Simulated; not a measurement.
Input and command of a calculation (plane waves; scalar-relativistic PAW potentials unless the input names others):

```yaml
crystal:
  lattice:
    - [3.2693322436, 0.0, 0.0]
    - [-1.6346661218, 2.8313247764, 0.0]
    - [0.0, 0.0, 31.4378149134]
  atoms:
    - { symbol: Se, position: [0.6666666667, 0.3333333333, 0.2385661987] }
    - { symbol: Mo, position: [0.3333333333, 0.6666666667, 0.2915058788] }
    - { symbol: Se, position: [0.6666666667, 0.3333333333, 0.3444455589] }
    - { symbol: Se, position: [0.3333333333, 0.6666666667, 0.4470603199] }
    - { symbol: Mo, position: [0.6666666667, 0.3333333333, 0.5] }
    - { symbol: Se, position: [0.3333333333, 0.6666666667, 0.5529396801] }
    - { symbol: Se, position: [0.6666666667, 0.3333333333, 0.6555544411] }
    - { symbol: Mo, position: [0.3333333333, 0.6666666667, 0.7084941212] }
    - { symbol: Se, position: [0.6666666667, 0.3333333333, 0.7614338013] }
basis:
  ecutwfc: 420
kpoints:
  mp_grid: { grid: [9, 9, 1] }
hamiltonian:
  xc: pbesol
scf:
  occupations: { method: fermi_dirac, width: 0.3 }
  n_extra_bands: 0
  max_iter: 60
output:
  forces: true
  eigenvalues: true
  stress: true
efield:
  axis: 3
  dipole_correction: true
  ramp_width: 0.04
```

```bash
dft run input.yaml --threads 2 --pin off --max-ram 5120MiB --backend cpu --events-out ev --progress --plain --runs-dir out
```

What is wrong with this input?

The program refuses it, because of too few bands (scf.n_extra_bands: not typed → 0). Also changed, but not at fault: scf.occupations: {"method": "gaussian", "width": 0.05} → {"method": "fermi_dirac", "width": 0.3}. With the sound run's settings it is accepted.

Abridged log:
```
Error: inconsistent input (scf.n_extra_bands, scf.occupations.method): n_bands = 69 leaves no empty band above the 69 bands per channel that the deck's 138 electrons occupy, and the occupations search for the Fermi level (a smearing at a finite width, or tetrahedra): a level found among occupied bands alone can fill a metal as an insulator; raise scf.n_extra_bands until at least 70 bands are solved (omitted, it auto-derives to 91) (see scf.n_extra_bands in the input reference)
```